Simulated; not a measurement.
Si:

```
CELL_PARAMETERS angstrom
0.00000 2.52674 2.52674
2.52674 0.00000 2.52674
2.52674 2.52674 0.00000
ATOMIC_POSITIONS crystal
Si 0.50000 0.50000 0.50000
Si 0.75000 0.75000 0.75000
```

The cell isn't the ideal one: volume scaled by 0.8.

- Program: an electronic-structure code
- Task: relaxation of cell and atoms
- Functional: r2SCAN
- Potentials or basis: all-electron LAPW, scalar-relativistic
- Basis error allowed: 0.001 eV/atom
- k mesh: 8 × 8 × 8
- Occupations: fermi-dirac, width 0.01 eV
- Spin: collinear spin, antiferromagnetic start
- Starting moments: [0.5, -0.5] μB

At the start: volume 16.13 Å³/atom.

Task: How do energy, volume and symmetry change on relaxing?

Result: Over 6 steps the energy falls by 356.3 meV/atom and the volume is 20.17 Å³/atom (+25.0 %); space group Fd-3m (No. 227, to 0.05 Å); moment 0.00 μB per cell.

The path:
```tsv
step	energy change (eV)	largest force (eV/Å)	volume (Å³)
1	0.0000	0.0000	32.26
2	-0.6284	0.0000	37.22
3	-0.7066	0.0000	39.47
4	-0.7125	0.0000	40.24
5	-0.7126	0.0000	40.34
6	-0.7126	0.0000	40.34
```

Final structure:
```xyz
2
Lattice="0.0000 2.7221 2.7221 2.7221 0.0000 2.7221 2.7221 2.7221 0.0000" Properties=species:S:1:pos:R:3 pbc="T T T"
Si    2.7221    2.7221    2.7221
Si    4.0832    4.0832    4.0832
```

Caveat: the starting moments weren't kept.

Time and hardware: the r2SCAN cell relaxation behind this (2 atoms in its input) took 79 s of wall time on one thread of Intel Xeon Platinum 8259CL (Skylake/Cascade Lake), with a peak memory of 0.4 GiB. The command was `dft run input.yaml --threads 1 --pin off --max-ram 2560MiB --backend cpu --events-out ev --progress --plain --runs-dir out`. The host was shared with other jobs. The program was a development build.
